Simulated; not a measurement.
(001) slab cut from the bulk of AlGaN$_{2}$, P3m1 (No. 156); the slab's formula is AlGaN2:

```yaml
crystal:
  lattice:
    - [3.17222, 0.00000, 0.00000]
    - [-1.58611, 2.74722, 0.00000]
    - [0.00000, 0.00000, 28.44523]
  atoms:
    - { symbol: Ga, position: [0.66667, 0.33333, 0.26366] }
    - { symbol: N, position: [0.00000, 0.00000, 0.28733] }
    - { symbol: Al, position: [0.00000, 0.00000, 0.35443] }
    - { symbol: N, position: [0.66667, 0.33333, 0.37474] }
    - { symbol: Ga, position: [0.66667, 0.33333, 0.44446] }
    - { symbol: N, position: [0.00000, 0.00000, 0.46813] }
    - { symbol: Al, position: [0.00000, 0.00000, 0.53522] }
    - { symbol: N, position: [0.66667, 0.33333, 0.55554] }
    - { symbol: Ga, position: [0.66667, 0.33333, 0.62526] }
    - { symbol: N, position: [0.00000, 0.00000, 0.64892] }
    - { symbol: Al, position: [0.00000, 0.00000, 0.71602] }
    - { symbol: N, position: [0.66667, 0.33333, 0.73634] }
```

The calculation used DFT PBE, scalar-relativistic, plane waves, PAW. Settings: cutoff 420 eV, Γ-centred mesh 9×9×1 on the computed 12-atom cell, Gaussian smearing of 0.05 eV; no spin polarisation. The cell repeats along c with a dipole correction in the vacuum.

Question: What forces act on the atoms?

Answer:
| atom | Fx (eV/Å) | Fy (eV/Å) | Fz (eV/Å) |
| --- | --- | --- | --- |
| Ga1 | 0.000 | 0.000 | -0.175 |
| N2 | 0.000 | 0.000 | -0.211 |
| Al3 | 0.000 | 0.000 | 0.712 |
| N4 | 0.000 | 0.000 | -0.532 |
| Ga5 | 0.000 | 0.000 | 0.518 |
| N6 | 0.000 | 0.000 | -0.527 |
| Al7 | 0.000 | 0.000 | 0.573 |
| N8 | 0.000 | 0.000 | -0.563 |
| Ga9 | 0.000 | 0.000 | 0.643 |
| N10 | 0.000 | 0.000 | -0.720 |
| Al11 | 0.000 | 0.000 | 2.105 |
| N12 | 0.000 | 0.000 | -1.821 |

Spin polarisation was left out, and a magnetic state may lie lower.

Cost: 1 run of about 0.49 core-minutes, on Intel Xeon Platinum 8488C (Sapphire Rapids) (shared hosts).